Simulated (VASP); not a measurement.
A run of VASP 6.6.1:

File INCAR:

```
PREC = Accurate
ENCUT = 520
EDIFF = 1E-6
ISMEAR = 0
SIGMA = 0.15
LREAL = False
LASPH = True
NELM = 80
ALGO = Normal
ISIF = 2
LWAVE = False
LCHARG = True
GGA = CA
LELF = True
LVHAR = True
NBANDS = 10
```

Contents of KPOINTS:

```
regular mesh
0
Gamma
  15 15 12
```

Contents of POSCAR:

```
MgSb
1.0
    3.8811896417      0.0000000000      0.0000000000
   -1.9405948209      3.3612088266      0.0000000000
    0.0000000000      0.0000000000      4.1211494000
Mg Sb
1 1
Direct
    0.0000000000      0.0000000000      0.0000000000
    0.6666666667      0.3333333333      0.5000000000
```

Potentials or basis: VASP PAW LDA potentials, release 64 (Mg, Sb).

The run is started by

```bash
$ cat potpaw_LDA.64/Mg/POTCAR potpaw_LDA.64/Sb/POTCAR > POTCAR
$ mpirun -np 1 vasp_std > vasp.out
```

Hardware: 1 thread of AMD EPYC 9R45 96-Core Processor (Zen 5), with other jobs on the host.

Q: Estimate the wall time of this run.

A: It took 35 s on 1 thread of AMD EPYC 9R45 96-Core Processor (Zen 5) (shared host), peak memory 0.22 GiB. Counts: scf iterations 11, k points 189.
